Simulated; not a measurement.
# InS: maximally localised Wannier functions

Aim: build maximally localised Wannier functions for InS from several sets of trial orbitals, and check spreads and centres, and how well the models interpolate the bands. Plan: PBE, anion s p, 4×2×4; PBE, anion s p, 6×2×6; PBE, anion p, 4×2×4; PBE, all s p, disentangled, 4×2×4; r2SCAN, anion s p, 4×2×4; r2SCAN, anion p, 4×2×4 (level, trial orbitals, Wannier mesh).

Program: an electronic-structure code. Level of theory: plane waves, PAW. These are calculated values, not measurements.

2 further runs of the same task are left out: 2 that didn't finish.

**1. Starting point**

The structure is orthorhombic, space group Pnnm (No. 58). The conventional cell has a = 4.698 Å, b = 10.671 Å, c = 3.964 Å, α = 90.00°, β = 90.00°, γ = 90.00°. In (site symmetry m) is surrounded by 3 S at 2.53 to 2.56 Å and 1 In at 2.80 Å. Around S (site symmetry m) lie 3 In at 2.53 to 2.56 Å.

Coordinates:

```
In S
1.0
     4.69768    0.00000    0.00000
     0.00000   10.67145    0.00000
     0.00000    0.00000    3.96438
In S
4 4
Direct
  0.12363 0.11937 0.00000
  0.87637 0.88063 0.00000
  0.62363 0.38063 0.50000
  0.37637 0.61937 0.50000
  0.95804 0.34449 0.00000
  0.04196 0.65551 0.00000
  0.45804 0.15551 0.50000
  0.54196 0.84449 0.50000
```

The cell was relaxed beforehand with r2SCAN; those runs aren't shown. No run includes spin-orbit coupling, which matters for In.

**2. PBE, anion s p, 4×2×4**

Contents of input.yaml:

```yaml
crystal:
  lattice:
    - [4.69768125, 0.0, 0.0]
    - [0.0, 10.6714533214, 0.0]
    - [0.0, 0.0, 3.9643787862]
  atoms:
    - { symbol: In, position: [0.1236337435, 0.1193726579, 0.0] }
    - { symbol: In, position: [0.8763662565, 0.8806273421, 0.0] }
    - { symbol: In, position: [0.6236337435, 0.3806273421, 0.5] }
    - { symbol: In, position: [0.3763662565, 0.6193726579, 0.5] }
    - { symbol: S, position: [0.9580416122, 0.3444854217, 0.0] }
    - { symbol: S, position: [0.0419583878, 0.6555145783, 0.0] }
    - { symbol: S, position: [0.4580416122, 0.1555145783, 0.5] }
    - { symbol: S, position: [0.5419583878, 0.8444854217, 0.5] }
kpoints:
  mp_grid: { grid: [4, 2, 6] }
  band_path:
    path:
      - [[0.0, 0.0, 0.0], [0.5, 2.700926646797e-33, 1.820868273779e-33], [0.5, 0.5, 1.795433426558e-33], [-5.115222123115e-51, 0.5, -2.543484722098e-35], [0.0, 0.0, 0.0], [-2.611257166807e-49, 3.579722762597e-51, 0.5], [0.5, 2.700926646797e-33, 0.5], [0.5, 0.5, 0.5], [-2.611257166807e-49, 0.5, 0.5], [-2.611257166807e-49, 3.579722762597e-51, 0.5]]
      - [[0.5, 2.700926646797e-33, 1.820868273779e-33], [0.5, 2.700926646797e-33, 0.5]]
      - [[-5.115222123115e-51, 0.5, -2.543484722098e-35], [-2.611257166807e-49, 0.5, 0.5]]
      - [[0.5, 0.5, 1.795433426558e-33], [0.5, 0.5, 0.5]]
    npoints: 10
hamiltonian:
  xc: pbe
scf:
  occupations: { method: fixed }
  n_extra_bands: 6
output:
  forces: false
  stress: false
  eigenvalues: true
  wannier:
    kmesh: [4, 2, 4]
    projections: [{ species: S, l: s, shell: 3 }, { species: S, l: p, shell: 3 }]
    minimise: true
    write_hr: true
    conv_tol: 1.0e-08
    max_iter: 3000
```

Run with:

```bash
$ dft run input.yaml --threads 4 --pin off --max-ram 5529MiB --backend cpu --events-out ev --progress --plain --runs-dir out
```

The program printed:

```text
Warning: RAYON_NUM_THREADS=4 ignored (pool sized by the plan → 4); use --threads N
scf.n_extra_bands = 6 over 38 filled bands (N_el = 76.0): the run solves 44 bands
Engine: dft, aarch64-unknown-linux-gnu
Pseudopotentials: kind: paw
Pseudopotential: In, paw, valence charge 13, recommended cutoff 420 eV (normal), In.paw
Pseudopotential: S, paw, valence charge 6, recommended cutoff 420 eV (normal), S.paw
Functional definition: PBE
  parameter kappa = 0.804
  parameter beta = 0.06672455060314922
  exchange = pbe_x(kappa = kappa, mu = beta*pi^2/3)
  correlation = pbe_c(beta = beta)
Crystal: 8 atoms, lattice volume = 198.739 Å³
Basis set: ecut = 420 eV, 3925 PW (Γ)
Bands: 44, of which v1, the nominal top of the filled ones, is band 38 counted from 1 (37 counted from 0)
Symmetry: 8 space group operations
Space group: Pnnm (ITA 58), of the structure as read, at distance tolerance 5.8e-5 Å
k-points: 24 of 48
Non-local potential: In, projectors of the file, l = 0: 2, l = 1: 2, l = 2: 2, l = 3: 2
Non-local potential: S, projectors of the file, l = 0: 2, l = 1: 2, l = 2: 2
PAW form: soft (Blöchl's): semilocal exchange-correlation on the pseudo side does not see the compensation charge
PAW one-centre angular grid: In, 590 points (default); XC on 64 Gauss nodes
PAW one-centre angular grid: S, 110 points (default); XC on 64 Gauss nodes
Initial density: superposition of atomic densities (neutral atoms: chi_scale 0, normalization atom), corrected by the library's trained network
Initial wavefunctions: pseudopotential atomic-orbital guess
Functional: x = pbe(κ = 0.804, μ = 0.2195149727645171), c = pbe(β = 0.06672455060314922)
SCF iter   1: F=—  HF=-26003.701264 eV  |F-HF|=—  |Δ(HF+E_count)|=         —  Δρ=1.78e-3  dr2=1.30e-2  ethr=1.77e-3  ⟨swp⟩=5.0  Hψ=3631  notcnv=0  defer=85
preconditioner: auto → Resta (q_TF=auto, 2.324 Å⁻¹)  ε∞=4.2  [insulator: Δε(μ)=1.742 eV  Ē_g=12.932 eV  n_scr=42 (ndim 8)  ℏωp=23.0 eV  f_vac=0.000  ε∞_Penn≈4.2]
SCF iter   2: F=—  HF=-26003.699700 eV  |F-HF|=—  |Δ(HF+E_count)|=   1.56e-3  Δρ=7.30e-4  dr2=1.49e-3  ethr=1.70e-5  ⟨swp⟩=3.2  Hψ=2154  notcnv=0  defer=96
SCF iter   3: F=—  HF=-26003.699934 eV  |F-HF|=—  |Δ(HF+E_count)|=   2.34e-4  Δρ=2.58e-4  dr2=1.54e-4  ethr=1.96e-6  ⟨swp⟩=2.1  Hψ=1450  notcnv=0  defer=96
SCF iter   4: F=—  HF=-26003.700041 eV  |F-HF|=—  |Δ(HF+E_count)|=   1.07e-4  Δρ=5.68e-5  dr2=9.05e-6  ethr=2.03e-7  ⟨swp⟩=2.0  Hψ=1390  notcnv=0  defer=94
SCF iter   5: F=—  HF=-26003.700043 eV  |F-HF|=—  |Δ(HF+E_count)|=   1.77e-6  Δρ=2.05e-5  dr2=8.38e-7  ethr=1.19e-8  ⟨swp⟩=2.0  Hψ=1920  notcnv=0  defer=59
SCF iter   6: F=-26003.700044 eV  HF=-26003.700044 eV  |F-HF|=4.27e-8  |Δ(HF+E_count)|=   9.26e-7  Δρ=4.30e-6  dr2=4.51e-8  ethr=1.32e-10  ⟨swp⟩=10.0  Hψ=4081  notcnv=0
SCF 1 converged in 6 iterations: F = -26003.700044 eV  dr2 = 4.51e-8
NSCF: frozen V_eff on 124 k-points
NSCF: frozen V_eff on 20 k-points
the Wannier pass solved 20 of the 32 points of its mesh, and has the states at the others by symmetry: states obtained by the crystal's operations at points that were solved too leave a residual of 2.05e-13 eV (read by the count's bands and the next), within 1.67e-5 eV
SCF converged after 6 iterations
Free energy (F): -26003.700044 eV
Harris-Foulkes:  -26003.700044 eV  (|F-HF|=4.27e-8)
Internal energy: -26003.700044 eV  (E = F + TS)
E sigma→0 (E₀):  -26003.700044 eV
Fermi energy:    6.545241 eV
--- Per-component energies (eV) ---
  E_band       = -218.774982
  E_kinetic    = 1397.454071
  E_local      = -5626.084992  (includes V_loc(G=0)·N_el)
  E_nonlocal   = 1584.667582
  E_hartree    = 2203.373780
  E_xc         = -1248.080505
  E_vxc        = -744.925672  (∫ρ·V_xc dr)
  E_paw        = -19023.251095  (= ΣΔE_a)
  E_vpaw       = -1236.637237  (= ΣTr[D̂ρ^β])
  E_aug_tail   = 0.000111  (compensation charges beyond the density's cutoff)
  E_ewald      = -5291.778995
  E_smearing   = -0.000000  (= −TS)
  E_closure    = 0.000000  (closes the sum)
  Σ components = -26003.700044   (vs F -26003.700044, Δ=0.00e0)
--- Band table (eV; the first three rows and the last of 24) ---
  k-point 0: bands = ["-7.6431", "-7.6306", "-7.4548", "-7.3487", "-7.2986", "-7.2809", "-7.2697", "-7.2293", "-7.2190", "-7.2150", "-7.2003", "-7.1955", "-7.1539", "-7.1525", "-7.1500", "-7.0676", "-7.0358", "-6.9928", "-6.9391", "-6.9015", "-6.2902", "-5.9707", "-4.7150", "-4.2631", "0.9221", "2.0916", "2.6652", "3.2203", "3.9727", "4.0953", "4.2096", "4.5801", "4.8438", "4.8578", "5.3588", "5.7686", "5.8517", "6.3155", "8.3038", "9.4933", "10.0681", "10.5054", "10.7269", "11.0739"]
  k-point 1: bands = ["-7.6344", "-7.6210", "-7.4459", "-7.3733", "-7.3641", "-7.3321", "-7.2767", "-7.2601", "-7.2342", "-7.2046", "-7.1810", "-7.1673", "-7.1655", "-7.1632", "-7.1315", "-7.0627", "-7.0410", "-7.0230", "-6.9271", "-6.8855", "-6.0508", "-5.7487", "-4.6570", "-4.2402", "0.7682", "1.9506", "2.5823", "2.9596", "3.7764", "3.9592", "4.1635", "4.2160", "4.6279", "5.1232", "5.2908", "5.6885", "5.9126", "6.1631", "8.8061", "9.5551", "10.4189", "10.6728", "10.9188", "11.0928"]
  k-point 2: bands = ["-7.6186", "-7.5956", "-7.5024", "-7.4537", "-7.4304", "-7.4051", "-7.2808", "-7.2629", "-7.2265", "-7.1922", "-7.1778", "-7.1767", "-7.1482", "-7.1305", "-7.1036", "-7.0669", "-7.0522", "-7.0503", "-6.8988", "-6.8715", "-5.5002", "-5.2221", "-4.6269", "-4.2960", "0.4569", "1.4959", "1.6561", "2.6795", "3.4303", "3.9196", "4.1533", "4.6051", "4.6462", "5.2336", "5.4582", "5.6745", "5.7477", "5.9377", "9.0258", "9.5138", "9.6545", "10.2525", "10.3485", "11.1354"]
  k-point 23: bands = ["-7.6250", "-7.6250", "-7.6071", "-7.6071", "-7.4156", "-7.4156", "-7.2912", "-7.2912", "-7.1961", "-7.1961", "-7.1630", "-7.1630", "-7.1191", "-7.1191", "-7.0729", "-7.0729", "-7.0475", "-7.0475", "-6.8773", "-6.8773", "-4.6941", "-4.6941", "-4.4946", "-4.4946", "1.2464", "1.2464", "1.4087", "1.4087", "3.4419", "3.4419", "3.5837", "3.5837", "4.3795", "4.3795", "4.4922", "4.4922", "6.0369", "6.0369", "8.5602", "8.5602", "10.6741", "10.6741", "10.7035", "10.7035"]
Wannier search: line search 1 of at most 3000: gauge-dependent spread (as the search counts it) 8.4431406 Å², largest recent change 1.2e0 Å² and fall left 7.4e-2 Å² against conv_tol 1.0e-8 Å², 0 stops escaped
```

Run time: 12 s. Hardware: 4 threads of Arm Neoverse V2, shared host; peak memory 0.79 GiB.

wannier.win, as written (k points left out):

```
! dft wannier90 interface
! projections by site (counted from 0) and shell: 4 3S, 5 3S, 6 3S, 7 3S, 4 3P, 5 3P, 6 3P, 7 3P
! states of the run's bands (counted from 1): 21-24, combinations of 25-38
! their least projectability: 0.6762
num_bands = 16
num_wann  = 16
num_iter  = 2000
conv_tol = 1e-8
conv_window = 5
guiding_centres = true
write_hr = true

begin unit_cell_cart
Ang
  4.69768125  0.0  0.0
  0.0  10.6714533214  0.0
  0.0  0.0  3.9643787862
end unit_cell_cart

begin atoms_frac
In  0.1236337435  0.1193726579  0.0
In  0.8763662565  0.8806273421  0.0
In  0.6236337435  0.3806273421  0.5
In  0.3763662565  0.6193726579  0.5
S  0.9580416122  0.3444854217  0.0
S  0.0419583878  0.6555145783  0.0
S  0.4580416122  0.1555145783  0.5
S  0.5419583878  0.8444854217  0.5
end atoms_frac

mp_grid = 4 2 4
```

wannier.win names the bands that the functions span: 21-24, combinations of 25-38 (counted from 1; 38 are filled). Combinations are drawn from entangled bands, so such a model needn't follow any one band.

The head of wannier.spreads.toml:

```toml
omega_i_ang2 = 29.155545741402193
omega_d_ang2 = 0.02450360599123516
omega_od_ang2 = 2.7886737181899286
omega_total_ang2 = 31.968723065583358
least_projectability = 0.6761960311698776
b_vectors_match_mmn = true
n_iter = 28
converged = true
rejected_fitted_steps = 0
```

The functions (centres in Å, on-site energies from the top of the filled bands):

| n | x | y | z | spread (Å²) | on-site (eV) | nearest atoms | distance (Å) |
| --- | --- | --- | --- | --- | --- | --- | --- |
| 1 | 4.857 | 3.875 | 0.000 | 2.043 | -4.250 | S5 | 0.41 |
| 2 | -0.159 | 6.796 | 0.000 | 2.043 | -4.250 | S6 | 0.41 |
| 3 | 2.508 | 1.460 | 1.982 | 2.043 | -4.250 | S7 | 0.41 |
| 4 | 2.189 | 9.211 | 1.982 | 2.043 | -4.250 | S8 | 0.41 |
| 5 | 4.025 | 3.796 | -0.596 | 1.953 | -5.295 | S5 | 0.77 |
| 6 | 4.025 | 3.796 | 0.596 | 1.953 | -5.295 | S5 | 0.77 |
| 7 | 4.629 | 2.874 | 0.000 | 2.042 | -5.363 | S5 | 0.81 |
| 8 | 0.673 | 6.876 | 0.596 | 1.953 | -5.295 | S6 | 0.77 |
| 9 | 0.673 | 6.876 | -0.596 | 1.953 | -5.295 | S6 | 0.77 |
| 10 | 0.069 | 7.797 | 0.000 | 2.042 | -5.363 | S6 | 0.81 |
| 11 | 1.676 | 1.540 | 1.386 | 1.953 | -5.295 | S7 | 0.77 |
| 12 | 1.676 | 1.540 | 2.578 | 1.953 | -5.295 | S7 | 0.77 |
| 13 | 2.280 | 2.461 | 1.982 | 2.042 | -5.363 | S7 | 0.81 |
| 14 | 3.022 | 9.131 | 2.578 | 1.953 | -5.295 | S8 | 0.77 |
| 15 | 3.022 | 9.131 | 1.386 | 1.953 | -5.295 | S8 | 0.77 |
| 16 | 2.418 | 8.210 | 1.982 | 2.042 | -5.363 | S8 | 0.81 |

The largest hoppings ⟨m, 0|H|n, R⟩, one of each Hermitian pair (signs follow the phases of the functions):

```csv
m,n,R,distance (Å),t (eV)
4,16,0 0 0,1.03,2.352
1,7,0 0 0,1.03,2.352
2,10,0 0 0,1.03,-2.352
3,13,0 0 0,1.03,-2.352
11,12,0 0 0,1.19,-2.245
14,15,0 0 0,1.19,-2.245
5,6,0 0 0,1.19,-2.245
8,9,0 0 0,1.19,-2.245
```

Interpolated bands at the corners of the path, eV from the top of the filled bands (the lowest 8 left out):

```
point     e9    e10    e11    e12    e13    e14    e15    e16
    Γ  -2.62  -2.51  -2.13  -1.87  -1.86  -1.36  -0.95  -0.93
    X  -2.38  -2.38  -1.67  -1.67  -1.49  -1.49  -0.72  -0.72
    S  -1.82  -1.82  -1.66  -1.66  -1.50  -1.50  -0.97  -0.97
    Y  -2.35  -2.35  -1.67  -1.67  -1.22  -1.22  -1.12  -1.12
    Γ  -2.62  -2.51  -2.13  -1.87  -1.86  -1.36  -0.95  -0.93
    Z  -2.75  -2.75  -2.25  -2.25  -1.75  -1.75  -1.06  -1.06
    U  -2.92  -2.92  -2.78  -2.78  -2.14  -2.14  -1.98  -1.98
    R  -3.13  -3.13  -2.40  -2.40  -2.22  -2.22  -1.52  -1.52
    T  -2.49  -2.49  -2.37  -2.37  -1.75  -1.75  -1.10  -1.10
    Z  -2.75  -2.75  -2.25  -2.25  -1.75  -1.75  -1.06  -1.06
    X  -2.38  -2.38  -1.67  -1.67  -1.49  -1.49  -0.72  -0.72
    U  -2.92  -2.92  -2.78  -2.78  -2.14  -2.14  -1.98  -1.98
    Y  -2.35  -2.35  -1.67  -1.67  -1.22  -1.22  -1.12  -1.12
    T  -2.49  -2.49  -2.37  -2.37  -1.75  -1.75  -1.10  -1.10
    S  -1.82  -1.82  -1.66  -1.66  -1.50  -1.50  -0.97  -0.97
    R  -3.13  -3.13  -2.40  -2.40  -2.22  -2.22  -1.52  -1.52
```

Along the path each interpolated band stays within 0.01, 0.02, 0.02, 0.01, 0.83, 0.83, 0.98, 0.98, 0.27, 0.27, 0.76, 0.76 and so on, 0.70 at most for the rest, eV of the nearest computed level, from the lowest band up.

[end of part 1 of 4]
